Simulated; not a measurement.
# Point defect: P on a Si site in Si

Theory: DFT PBE, scalar-relativistic, plane waves, PAW. Settings: 420 eV cutoff, 1×1×1 k-mesh, Gaussian smearing of 0.01 eV, collinear spin in charge 0 alone.

Host crystal, relaxed:

```xyz
2
Lattice="0.0000 2.7350 2.7350 2.7350 0.0000 2.7350 2.7350 2.7350 0.0000" Properties=species:S:1:pos:R:3 pbc="T T T"
Si    4.1026    4.1026    4.1026
Si    2.7350    2.7350    2.7350
```

Supercell of 32 atoms, rows in host cell vectors: -1 3 -1; 3 -1 -1; -1 -1 -1. Atoms relax at the host's cell from a start displaced at random by 0.06 Å near the defect, so other minima may exist. The cell is small, so energies carry finite-size errors of tenths of an eV. The zone centre alone is far too coarse a mesh for this cell, so the numbers show that error and aren't the defect's converged properties. The host's Kohn–Sham gap is 0.61 eV.

Defect: P on a Si site, charge +1.

Command:

```bash
dft run input.yaml --threads 4 --pin off --max-ram 8192MiB --backend cpu --events-out ev --progress --plain --runs-dir out
```

The input:

```yaml
crystal:
  lattice:
    - [5.4700937624, -5.4700937624, 5.4700937624]
    - [-5.4700937624, 5.4700937624, 5.4700937624]
    - [-5.4700937624, -5.4700937624, -5.4700937624]
  atoms:
    - { symbol: P, position: [0.2463511884, -0.003350923, -0.0018624085] }
    - { symbol: Si, position: [0.4981693047, -9.746e-06, 0.7493971284] }
    - { symbol: Si, position: [0.749276075, -8.18917e-05, 0.4999897694] }
    - { symbol: Si, position: [-0.0015718326, 0.2481015914, 0.0002443716] }
    - { symbol: Si, position: [0.2498507238, 0.2482107651, 0.7492108178] }
    - { symbol: Si, position: [-0.0013976184, -0.0002331083, 0.2487342728] }
    - { symbol: Si, position: [0.7493224429, 0.4998971455, 1.209e-05] }
    - { symbol: Si, position: [0.5008828876, 0.2511851218, 0.4996325356] }
    - { symbol: Si, position: [0.7492240493, 0.251183777, 0.2516741173] }
    - { symbol: Si, position: [0.0017120458, 0.5004686027, 0.7524860874] }
    - { symbol: Si, position: [0.4977459153, 0.7487486019, 0.0003367885] }
    - { symbol: Si, position: [0.2492706575, 0.499904804, 0.4999389119] }
    - { symbol: Si, position: [0.7504028987, 0.7517595845, 0.752333305] }
    - { symbol: Si, position: [0.5012194411, 0.4993682928, 0.2518401996] }
    - { symbol: Si, position: [0.0015532176, 0.7519634499, 0.5011274104] }
    - { symbol: Si, position: [0.2497211234, 0.7486123066, 0.2485822848] }
    - { symbol: Si, position: [0.2494617756, -0.0039092421, 0.2510995849] }
    - { symbol: Si, position: [0.5023348979, 0.0039170975, 0.0049669989] }
    - { symbol: Si, position: [0.7485981897, -0.0001576215, 0.7521779188] }
    - { symbol: Si, position: [-0.0037687546, 0.2474387032, 0.2479880626] }
    - { symbol: Si, position: [0.2500395505, 0.255136618, 0.000918698] }
    - { symbol: Si, position: [0.0015588943, 0.0001239306, 0.4993659483] }
    - { symbol: Si, position: [0.7511595374, 0.5011745967, 0.2535437536] }
    - { symbol: Si, position: [0.4975856776, 0.2476301781, 0.7468437944] }
    - { symbol: Si, position: [0.7510798939, 0.2535210975, 0.5017451593] }
    - { symbol: Si, position: [0.001561099, 0.4987514893, 0.0005735006] }
    - { symbol: Si, position: [0.497481436, 0.746342657, 0.2481459329] }
    - { symbol: Si, position: [0.2497444489, 0.4986936558, 0.7521963534] }
    - { symbol: Si, position: [0.7484077189, 0.7521487437, 0.0004991562] }
    - { symbol: Si, position: [0.5028733895, 0.5012990202, 0.501772917] }
    - { symbol: Si, position: [-0.0029272013, 0.7473371748, 0.7503094624] }
    - { symbol: Si, position: [0.2498126951, 0.7523423001, 0.4992929595] }
  host:
    lattice:
      - [0.0, 2.7350468812, 2.7350468812]
      - [2.7350468812, 0.0, 2.7350468812]
      - [2.7350468812, 2.7350468812, 0.0]
    atoms:
      - { symbol: Si, position: [0.75, 0.75, 0.75] }
      - { symbol: Si, position: [0.5, 0.5, 0.5] }
total_charge: 1
basis:
  ecutwfc: 420
  xc_grid: 2
kpoints:
  mp_grid: { grid: [1, 1, 1], shift: [0.0, 0.0, 0.0] }
hamiltonian:
  xc: pbe
scf:
  occupations: { method: gaussian, width: 0.01 }
output:
  forces: true
  stress: false
  eigenvalues: true
  charged_corrections:
    defect_position: [0.25, 0.0, 0.0]
    epsilon: [[12.9823, 0.0, 0.0], [0.0, 12.9823, 0.0], [0.0, 0.0, 12.9823]]
relax:
  adjacent_minimum: "off"
  f_tol: 0.025
  max_steps: 45
```

From the output:

```
Warning: RAYON_NUM_THREADS=4 ignored (pool sized by the plan → 4); use --threads N
Crystal: 32 atoms, lattice volume = 654.703 Å³
Basis set: ecut = 420 eV, 12839 PW (Γ), exchange–correlation on 128×128×128 points (8 copies of the dense FFT grid, shifted against one another)
Bands: 96, of which v1, the nominal top of the filled ones, is band 64 counted from 1 (63 counted from 0)
Symmetry: 1 space group operations
Space group: P1 (ITA 1), of the structure as read, at distance tolerance 8.7e-5 Å
k-points: 1
relax step   1: F+E_penalty+E_count = -20467.57943771 eV  Δ(F+E_penalty+E_count) = +0.000e0 eV  max|allowed force component| = 3.701e-1 eV/Å  Δτ_max = 0.0000 Å
relax step   2: F+E_penalty+E_count = -20467.64856810 eV  Δ(F+E_penalty+E_count) = -6.913e-2 eV  max|allowed force component| = 1.047e-1 eV/Å  Δτ_max = 0.0369 Å
relax step   3: F+E_penalty+E_count = -20467.65209996 eV  Δ(F+E_penalty+E_count) = -3.532e-3 eV  max|allowed force component| = 3.521e-3 eV/Å  Δτ_max = 0.0167 Å
relax step   4: F+E_penalty+E_count = -20467.65210021 eV  Δ(F+E_penalty+E_count) = -2.439e-7 eV  max|allowed force component| = 3.538e-3 eV/Å  Δτ_max = 0.0000 Å
SCF converged after 3 iterations
Free energy (F): -20467.652100 eV
E sigma→0 (E₀):  -20467.652100 eV
Fermi energy:    6.319864 eV
```

The relaxation gained 0.07 eV in 4 steps. Time: 25 s on 4 threads of Intel(R) Xeon(R) Processor @ 2.10GHz (Emerald Rapids), on a shared host, peak memory 0.61 GiB.